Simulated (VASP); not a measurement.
# Mo4P3 in VASP: a series of runs

Runs on Mo4P3. Level: PBE+U. Tasks: density of states.

Program: VASP 6.6.1. These are calculated values, not measurements. Logs are shortened: lines on timing, memory, paths and dates and some standing lists are left out, and cuts for length are marked.

### Step 1. The slab as given

The cell holds a slab with vacuum, 7 atoms: a = 3.223 Å, b = 3.223 Å, c = 24.573 Å, α = 90.00°, β = 90.00°, γ = 120.00°.

### Step 2. Density of states, PBE+U

Contents of POSCAR:

```
Mo4P3
1.0
    3.2230000534      0.0000000000      0.0000000000
   -1.6115000267      2.7911999227      0.0000000000
    0.0000000000      0.0000000000     24.5730000000
Mo P
4 3
Direct
    0.0000000000      0.0000000000      0.3052130387
    0.0000000000      0.0000000000      0.4350710129
    0.0000000000      0.0000000000      0.5649289871
    0.0000000000      0.0000000000      0.6947869613
    0.3333333333      0.6666666666      0.3701420258
    0.3333333333      0.6666666666      0.5000000000
    0.3333333333      0.6666666666      0.6298579742
```

Contents of INCAR.step1:

```
PREC = Accurate
ENCUT = 520
EDIFF = 1E-7
ISMEAR = -1
SIGMA = 0.05
LREAL = F
LASPH = T
NELM = 80
ALGO = Fast
ISIF = 2
LWAVE = F
LCHARG = T
LMAXMIX = 4
LDAU = T
LDAUTYPE = 2
LDAUL = 2 -1
LDAUU = 3 0
LDAUJ = 0 0
LDAUPRINT = 1
LDIPOL = T
IDIPOL = 3
DIPOL = 0.5 0.5 0.500
GGA = PE
```

Contents of KPOINTS.step1:

```
Automatic mesh
0
Gamma
  7 7 1
```

Contents of INCAR.step2:

```
PREC = Accurate
ENCUT = 520
EDIFF = 1E-7
ISMEAR = -5
SIGMA = 0.05
LREAL = F
LASPH = T
NELM = 80
ALGO = Fast
ISIF = 2
LWAVE = F
LCHARG = F
LMAXMIX = 4
LDAU = T
LDAUTYPE = 2
LDAUL = 2 -1
LDAUU = 3 0
LDAUJ = 0 0
LDAUPRINT = 1
LDIPOL = T
IDIPOL = 3
DIPOL = 0.5 0.5 0.500
GGA = PE
LORBIT = 10
NEDOS = 1001
ICHARG = 11
```

Contents of KPOINTS.step2:

```
Automatic mesh
0
Gamma
  11 11 1
```

Potentials or basis: VASP PAW PBE potentials, release 64 (Mo_sv, P).

Command:

```
$ cat potpaw_PBE.64/Mo_sv/POTCAR potpaw_PBE.64/P/POTCAR > POTCAR
$ cp INCAR.step1 INCAR
$ cp KPOINTS.step1 KPOINTS
$ mpirun -np 1 vasp_std > vasp.out
$ cp INCAR.step2 INCAR
$ cp KPOINTS.step2 KPOINTS
$ mpirun -np 1 vasp_std > vasp.out
```

OUTCAR:

```text
PREC = Accurate
   ENCUT = 520
   EDIFF = 1E-7
   ISMEAR = -5
   LREAL = F
   LASPH = T
   NELM = 80
   ISIF = 2
   GGA = PE
   LORBIT = 10
   ICHARG = 11

 ion  position               nearest neighbor table
   1  0.000  0.000  0.305-   5 2.45   5 2.45   5 2.45   2 3.19
   2  0.000  0.000  0.435-   6 2.45   5 2.45   6 2.45   6 2.45   5 2.45   5 2.45   3 3.19   1 3.19

   3  0.000  0.000  0.565-   6 2.45   7 2.45   6 2.45   6 2.45   7 2.45   7 2.45   2 3.19   4 3.19

   4  0.000  0.000  0.695-   7 2.45   7 2.45   7 2.45   3 3.19
   5  0.333  0.667  0.370-   1 2.45   2 2.45   1 2.45   1 2.45   2 2.45   2 2.45
   6  0.333  0.667  0.500-   2 2.45   3 2.45   2 2.45   3 2.45   2 2.45   3 2.45
   7  0.333  0.667  0.630-   4 2.45   3 2.45   4 2.45   4 2.45   3 2.45   3 2.45

  LATTYP: Found a hexagonal cell.
 ALAT       =     3.2230000534
 C/A-ratio  =     7.6242629826

  Lattice vectors:

 A1 = (   3.2230000534,   0.0000000000,   0.0000000000)
 A2 = (  -1.6115000267,   2.7911999227,   0.0000000000)
 A3 = (   0.0000000000,   0.0000000000,  24.5730000000)

Analysis of symmetry for initial positions (statically):
=====================================================================
 Subroutine PRICEL returns:
 Original cell was already a primitive cell.

 Routine SETGRP: Setting up the symmetry group for a
 hexagonal supercell.

 Subroutine GETGRP returns: Found 12 space group operations
 (whereof 12 operations were pure point group operations)
 out of a pool of 24 trial point group operations.

The static configuration has the point symmetry D_3h.

Analysis of symmetry for dynamics (positions and initial velocities):
=====================================================================
 Subroutine PRICEL returns:
 Original cell was already a primitive cell.

 Routine SETGRP: Setting up the symmetry group for a
 hexagonal supercell.

 Subroutine GETGRP returns: Found 12 space group operations
 (whereof 12 operations were pure point group operations)
 out of a pool of 24 trial point group operations.

[... 271 lines left out ...]
  o =  0.3741  v = -0.0000 -0.2697  0.0000  0.0000  0.9629  0.0000  0.0000  0.0000  0.0000  0.0000      0.0000  0.0000  0.0000  0.0000  0.0000  0.0000  0.0000  0.0000  0.0000  0.0000
  o =  0.3741  v =  0.0000  0.0000  0.0000  0.0000  0.0000 -0.0000 -0.2697  0.0000  0.0000  0.9629      0.0000  0.0000  0.0000  0.0000  0.0000  0.0000  0.0000  0.0000  0.0000  0.0000
  o =  0.4743  v =  0.2697 -0.0000 -0.0000  0.9629 -0.0000  0.0000  0.0000  0.0000  0.0000  0.0000      0.0000  0.0000  0.0000  0.0000  0.0000  0.0000  0.0000  0.0000  0.0000  0.0000
  o =  0.4743  v =  0.0000  0.0000  0.0000  0.0000  0.0000  0.2697 -0.0000 -0.0000  0.9629 -0.0000      0.0000  0.0000  0.0000  0.0000  0.0000  0.0000  0.0000  0.0000  0.0000  0.0000
  o =  0.4743  v = -0.0000 -0.9629 -0.0000 -0.0000 -0.2697  0.0000  0.0000  0.0000  0.0000  0.0000      0.0000  0.0000  0.0000  0.0000  0.0000  0.0000  0.0000  0.0000  0.0000  0.0000
  o =  0.4743  v =  0.0000  0.0000  0.0000  0.0000  0.0000 -0.0000 -0.9629 -0.0000 -0.0000 -0.2697      0.0000  0.0000  0.0000  0.0000  0.0000  0.0000  0.0000  0.0000  0.0000  0.0000

 number of electron      70.9999996 magnetization

 dipolmoment           0.000000      0.000000      0.000000 electrons x Angstroem

 Free energy of the ion-electron system (eV)
  ---------------------------------------------------
  ext. energy  EPLUGINS =         0.00000000
  ---------------------------------------------------
  free energy    TOTEN  =       -45.94059096 eV

  energy without entropy =      -45.94059096  energy(sigma->0) =      -45.94059096

 E-fermi :   3.2868     XC(G=0):  -6.8175

 val. band max:        3.2890157838   @ k =   0.4545   0.0909   0.0000
 cond. band min:       3.3077338497   @ k =   0.2727   0.1818   0.0000
 fundamental gap:      0.0187180659
 Fermi energy:         3.2867547005

 k-point     1 :       0.0000    0.0000    0.0000
  band No.  band energies     occupation
      1     -57.9971      2.00000
      2     -57.9870      2.00000
      3     -57.9370      2.00000
      4     -57.9369      2.00000
      5     -32.3807      2.00000
      6     -32.2944      2.00000
[... 709 lines left out ...]
     41       5.1968      0.00000
     42       6.0895      0.00000

------------------------ aborting loop because EDIFF is reached ----------------------------------------

 vacuum level on the upper side and lower side of the slab       (xc-potential included)        -0.105        -0.105

  FORCE on cell =-STRESS in cart. coord.  units (eV):
  Direction    XX          YY          ZZ          XY          YZ          ZX
  --------------------------------------------------------------------------------------
  -------------------------------------------------------------------------------------
  Total       -5.1412840     -5.1412840     -1.0905436      0.0000000     -0.0000000      0.0000000
  in kB      -37.2625646    -37.2625646     -7.9039499      0.0000000     -0.0000000      0.0000000
  external PRESSURE =     -27.4763597 kB  Pullay stress =       0.0000000 kB

 VOLUME and BASIS-vectors are now :
 -----------------------------------------------------------------------------
  energy-cutoff  :      520.00
  volume of cell :      221.06
      direct lattice vectors                 reciprocal lattice vectors
     3.223000053  0.000000000  0.000000000     0.310269930  0.179134427  0.000000000
    -1.611500027  2.791199923  0.000000000     0.000000000  0.358268855  0.000000000
     0.000000000  0.000000000 24.573000000     0.000000000  0.000000000  0.040695072

 POSITION                                       TOTAL-FORCE (eV/Angst)
 -----------------------------------------------------------------------------------
      0.00000      0.00000      7.50000        -0.000000     -0.000000      1.461032
      0.00000      0.00000     10.69100         0.000000     -0.000000      0.345736
      0.00000      0.00000     13.88200         0.000000     -0.000000     -0.345736
      0.00000      0.00000     17.07300        -0.000000     -0.000000     -1.461032
     -0.00000      1.86080      9.09550        -0.000000      0.000000     -2.341187
     -0.00000      1.86080     12.28650         0.000000     -0.000000      0.000000
     -0.00000      1.86080     15.47750        -0.000000     -0.000000      2.341187
 -----------------------------------------------------------------------------------
    total drift:                               -0.000150      0.000086      0.000000

  FREE ENERGIE OF THE ION-ELECTRON SYSTEM (eV)
  ---------------------------------------------------
  free  energy   TOTEN  =       -45.9405909633 eV

  energy  without entropy=      -45.9405909633  energy(sigma->0) =      -45.94059096

 vacuum level on the upper side and lower side of the slab         7.391         7.391

 total charge

# of ion       s       p       d       tot
------------------------------------------
    1        2.272   6.120   3.817  12.210
    2        2.280   6.198   4.059  12.536
    3        2.280   6.198   4.059  12.536
    4        2.272   6.120   3.817  12.210
    5        1.012   1.489   0.000   2.501
    6        1.014   1.508   0.000   2.521
    7        1.012   1.489   0.000   2.501
--------------------------------------------------
tot         12.143  29.120  15.753  57.016
```

OUTCAR.step1:

```text
PREC = Accurate
   ENCUT = 520
   EDIFF = 1E-7
   ISMEAR = -1
   LREAL = F
   LASPH = T
   NELM = 80
[... 728 lines left out ...]
     -0.00000      1.86080     12.28650        -0.000000     -0.000000      0.000000
     -0.00000      1.86080     15.47750        -0.000000      0.000000      2.174700
 -----------------------------------------------------------------------------------
    total drift:                                0.000000      0.000000     -0.000000

  FREE ENERGIE OF THE ION-ELECTRON SYSTEM (eV)
  ---------------------------------------------------
  free  energy   TOTEN  =       -45.9341761004 eV

  energy  without entropy=      -45.8720165047  energy(sigma->0) =      -45.90309630

 vacuum level on the upper side and lower side of the slab         7.391         7.391
```

OSZICAR.step1:

```text
N       E                     dE             d eps       ncg     rms          rms(c)
DAV:   1     0.701453881065E+03    0.70145E+03   -0.41841E+04   808   0.151E+03
DAV:   2    -0.160618286663E+02   -0.71752E+03   -0.70461E+03   788   0.423E+02
DAV:   3    -0.498743869353E+02   -0.33813E+02   -0.33126E+02   896   0.775E+01
[... 27 lines left out ...]
RMM:  31    -0.459341754715E+02   -0.19306E-06   -0.18865E-06   326   0.601E-04    0.111E-04
RMM:  32    -0.459341757626E+02   -0.29105E-06   -0.29560E-06   375   0.580E-04    0.168E-04
RMM:  33    -0.459341758724E+02   -0.10979E-06   -0.10525E-06   242   0.426E-04    0.834E-05
RMM:  34    -0.459341760399E+02   -0.16750E-06   -0.16878E-06   231   0.381E-04    0.118E-04
RMM:  35    -0.459341761004E+02   -0.60563E-07   -0.60672E-07   227   0.380E-04
   1 F= -.45934176E+02 E0= -.45903096E+02  d E =-.621596E-01
```

Run time: 2.7 min. Hardware: 1 thread of Intel Xeon 6975P-C (Granite Rapids), shared host; peak memory 0.35 GiB.

What came out:

- Valence electrons inside the program's atomic spheres: Mo 12.21, 12.54; P 2.50, 2.52

States per cell in windows of 0.5 eV (zero at the Fermi level; states under -8 eV left out):
```tsv
from (eV)	total	Mo1_d	Mo4_d	Mo2_d	Mo3_d	P6_p	P5_p
-8.0	0.00	0.00	0.00	0.00	0.00	0.00	0.00
-7.5	0.04	0.00	0.00	0.00	0.00	0.00	0.00
-7.0	0.85	0.01	0.01	0.05	0.05	0.11	0.04
-6.5	2.17	0.05	0.05	0.19	0.19	0.22	0.14
-6.0	1.52	0.05	0.05	0.14	0.14	0.11	0.12
-5.5	2.36	0.09	0.09	0.20	0.20	0.15	0.20
-5.0	1.71	0.09	0.09	0.17	0.17	0.07	0.16
-4.5	2.34	0.13	0.13	0.26	0.26	0.16	0.19
-4.0	3.54	0.22	0.22	0.42	0.42	0.33	0.24
-3.5	2.34	0.18	0.18	0.34	0.34	0.13	0.15
-3.0	1.97	0.16	0.16	0.35	0.35	0.07	0.12
-2.5	1.71	0.17	0.17	0.33	0.33	0.07	0.04
-2.0	3.78	0.57	0.57	0.56	0.56	0.06	0.04
-1.5	2.47	0.46	0.46	0.31	0.31	0.02	0.01
-1.0	3.97	1.00	1.00	0.27	0.27	0.01	0.01
-0.5	3.28	0.69	0.69	0.43	0.43	0.01	0.02
0.0	1.83	0.39	0.39	0.25	0.25	0.02	0.01
0.5	2.46	0.59	0.59	0.27	0.27	0.03	0.03
1.0	3.02	0.73	0.73	0.29	0.29	0.02	0.04
1.5	3.00	0.63	0.63	0.46	0.46	0.05	0.04
2.0	2.46	0.33	0.33	0.60	0.60	0.06	0.04
2.5	0.09	0.01	0.01	0.02	0.02	0.00	0.00
3.0	0.00	0.00	0.00	0.00	0.00	0.00	0.00
3.5	0.00	0.00	0.00	0.00	0.00	0.00	0.00
4.0	0.00	0.00	0.00	0.00	0.00	0.00	0.00
4.5	0.00	0.00	0.00	0.00	0.00	0.00	0.00
5.0	0.00	0.00	0.00	0.00	0.00	0.00	0.00
5.5	0.00	0.00	0.00	0.00	0.00	0.00	0.00
```

Eigenvalues of the final occupation matrices:
| site | spin | trace | eigenvalues |
| --- | --- | --- | --- |
| site 1 d | 1 | 1.92 | 0.22 0.37 0.37 0.47 0.47 |
| site 1 d | 2 | 1.92 | 0.22 0.37 0.37 0.47 0.47 |
| site 2 d | 1 | 2.06 | 0.30 0.40 0.40 0.48 0.48 |
| site 2 d | 2 | 2.06 | 0.30 0.40 0.40 0.48 0.48 |
| site 3 d | 1 | 2.06 | 0.30 0.40 0.40 0.48 0.48 |
| site 3 d | 2 | 2.06 | 0.30 0.40 0.40 0.48 0.48 |
| site 4 d | 1 | 1.92 | 0.22 0.37 0.37 0.47 0.47 |
| site 4 d | 2 | 1.92 | 0.22 0.37 0.37 0.47 0.47 |

Caveat: U without spin polarisation on a metal has little footing; the U is typed as a test and isn't derived for this compound; tetrahedron occupations give inexact forces and stress in metals.

### Step 3. Density of states, PBE+U

POSCAR is that of step 2.

Edit INCAR.step1 of step 2 so:

```diff
@@ -16,3 +16,3 @@
 LDAUL = 2 -1
-LDAUU = 3 0
+LDAUU = 4 0
 LDAUJ = 0 0
```

KPOINTS.step1 is that of step 2.

Edit INCAR.step2 of step 2 so:

```diff
@@ -16,3 +16,3 @@
 LDAUL = 2 -1
-LDAUU = 3 0
+LDAUU = 4 0
 LDAUJ = 0 0
```

KPOINTS.step2 is that of step 2.

Potentials or basis: VASP PAW PBE potentials, release 64 (Mo_sv, P).

Command:

```
$ cat potpaw_PBE.64/Mo_sv/POTCAR potpaw_PBE.64/P/POTCAR > POTCAR
$ cp INCAR.step1 INCAR
$ cp KPOINTS.step1 KPOINTS
$ mpirun -np 1 vasp_std > vasp.out
$ cp INCAR.step2 INCAR
$ cp KPOINTS.step2 KPOINTS
$ mpirun -np 1 vasp_std > vasp.out
```

Wall time 2.7 min (1 thread of Intel Xeon 6975P-C (Granite Rapids), shared host); peak memory 0.34 GiB.

It converged, with:

```yaml
Valence_electrons_inside_the_program's_atomic_spheres: Mo 12.19, 12.53; P 2.50, 2.52
```

Levels at points of the mesh, in eV from the Fermi level:
```csv
k point,band 31,band 32,band 33,band 34,band 35,band 36,band 37,band 38,band 39,band 40
"(0.00, 0.00, 0.00)",-1.25,-0.85,-0.85,-0.47,-0.47,-0.35,-0.15,0.11,0.34,0.34
```

States per cell in windows of 1 eV (zero at the Fermi level; states under -8 eV left out):
```csv
from (eV),total,Mo1_d,Mo4_d,Mo2_d,Mo3_d,P6_p,P5_p
-8.0,0.04,0.00,0.00,0.00,0.00,0.00,0.00
-7.0,3.04,0.06,0.06,0.25,0.25,0.34,0.18
-6.0,3.74,0.13,0.13,0.33,0.33,0.25,0.31
-5.0,3.62,0.20,0.20,0.38,0.38,0.20,0.32
-4.0,6.16,0.42,0.42,0.78,0.78,0.50,0.44
-3.0,3.52,0.30,0.30,0.61,0.61,0.16,0.19
-2.0,6.75,1.05,1.05,0.97,0.97,0.08,0.06
-1.0,7.47,1.69,1.69,0.79,0.79,0.02,0.03
0.0,4.00,0.89,0.89,0.49,0.49,0.06,0.04
1.0,5.86,1.34,1.34,0.65,0.65,0.06,0.08
2.0,3.38,0.51,0.51,0.78,0.78,0.07,0.04
3.0,0.00,0.00,0.00,0.00,0.00,0.00,0.00
4.0,0.00,0.00,0.00,0.00,0.00,0.00,0.00
5.0,0.00,0.00,0.00,0.00,0.00,0.00,0.00
```

Eigenvalues of the final occupation matrices:
```csv
site,spin,trace,eigenvalues
site 1 d,1,1.91,0.20 0.36 0.36 0.49 0.49
site 1 d,2,1.91,0.20 0.36 0.36 0.49 0.49
site 2 d,1,2.06,0.30 0.39 0.39 0.49 0.49
site 2 d,2,2.06,0.30 0.39 0.39 0.49 0.49
site 3 d,1,2.06,0.30 0.39 0.39 0.49 0.49
site 3 d,2,2.06,0.30 0.39 0.39 0.49 0.49
site 4 d,1,1.91,0.20 0.36 0.36 0.49 0.49
site 4 d,2,1.91,0.20 0.36 0.36 0.49 0.49
```

Caveat: U without spin polarisation on a metal has little footing; the U is typed as a test and isn't derived for this compound; tetrahedron occupations give inexact forces and stress in metals.

[end of part 1 of 2]
